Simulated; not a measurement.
Crystal: FeSb.

```xyz
4
Lattice="4.0600 0.0000 0.0000 -2.0300 3.5161 0.0000 0.0000 0.0000 5.1300" Properties=species:S:1:pos:R:3 pbc="T T T"
Sb    2.0300    1.1720    3.8475
Sb    0.0000    2.3440    1.2825
Fe    0.0000    0.0000    2.5650
Fe    0.0000    0.0000    0.0000
```

Base run:

* Program: an electronic-structure code
* Functional: r2SCAN
* Potentials or basis: built-in PAW
* Cutoff: 500 eV (not typed: the program's choice for these potentials)
* k mesh: 8 × 8 × 5
* Occupations: fermi-dirac, width 0.05 eV
* Spin: collinear spin, ferromagnetic start
* Starting moments: [0.0, 0.0, 3.0, 3.0] μB

Its results: band gap on the k mesh none (metal or under the smearing width); pressure 2.2 GPa; net moment 4.56 μB per cell; site moments Sb -0.09; Fe +2.45 μB.

The run is repeated on the same cell with these changes: functional from r2SCAN to PBE; cutoff from 500 eV (not typed: the program's choice for these potentials) to 420 eV (not typed: the program's choice for these potentials); occupations from fermi-dirac, width 0.05 eV to gaussian, width 0.012 eV. What comes out?

Band gap on the k mesh none (metal or under the smearing width); pressure -3.7 GPa; net moment 3.10 μB per cell; site moments Sb -0.07; Fe +1.67 μB.

Caveats: only a ferromagnetic start was run, and an antiferromagnetic order may lie lower in energy; the magnetic or orbital state may not be the lowest (some runs); spin-orbit coupling is left out, which moves the levels of the heavy elements (some runs); the PAW data sets come from PBE, with cores solved anew for the run's functional, which leaves a small shift of forces and pressure (some runs).

Wall times with 4 atoms in the input: PBE single point, 5.8 s; r2SCAN band structure, 6.6 min. They ran on 2 threads of Intel Xeon 6975P-C (Granite Rapids). Launch command: `dft run input.yaml --threads 2 --pin off --max-ram 5632MiB --backend cpu --events-out ev --progress --plain --runs-dir out`. This isn't a like-for-like benchmark. The hosts were shared, and the program was a development build.
